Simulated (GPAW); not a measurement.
The system is MoP.

```
Mo P
1.0
     3.22300    0.00000    0.00000
    -1.61150    2.79120    0.00000
     0.00000    0.00000    3.19100
Mo P
1 1
Cartesian
  0.0000 0.0000 0.0000
  0.0000 1.8608 1.5955
```

```yaml
Program: GPAW 26.7.0
Task: relaxation of cell and atoms
Functional: PBE
Dispersion: D3(BJ)
Potentials_or_basis: GPAW PAW data sets (gpaw-data 1.2.1)
Cutoff: 600 eV
Basis: pw
k_mesh: 7 × 7 × 6
Occupations: fermi-dirac, width 0.05 eV
Spin: no spin polarisation
```

At the start: pressure -4.2 GPa; volume 14.35 Å³/atom.

Task: How do energy, volume and symmetry change on relaxing?

Result: Over 9 steps the energy falls by 3.4 meV/atom and the volume is 14.10 Å³/atom (-1.8 %); space group P-6m2 (No. 187, to 0.05 Å).

The path:
```csv
step,energy change (eV),largest force (eV/Å),pressure (GPa),volume (Å³)
1,0.0000,0.0000,-4.22,28.71
2,-0.0037,0.0000,-2.93,28.54
3,-0.0067,0.0000,-0.67,28.27
4,-0.0055,0.0000,1.91,27.98
5,-0.0057,0.0000,1.76,27.99
6,-0.0061,0.0000,1.45,28.03
7,-0.0065,0.0000,1.03,28.08
8,-0.0068,0.0000,0.53,28.13
9,-0.0069,0.0000,-0.01,28.19
```

Final structure:
```
CELL_PARAMETERS angstrom
3.20529 0.00000 0.00000
-1.60265 2.77586 0.00000
0.00000 0.00000 3.16873
ATOMIC_POSITIONS crystal
Mo 0.00000 0.00000 0.00000
P 0.33333 0.66667 0.50000
```

Caveat: the real-space grid changes only in steps as the cell moves; pairwise dispersion overbinds metals, which lowers pressure and volume.

Timing: a run of the PBE+D3(BJ) cell relaxation behind this (2 atoms in its input) needed 60 s of wall time on one thread of Arm Neoverse V2. The host was shared with other jobs.
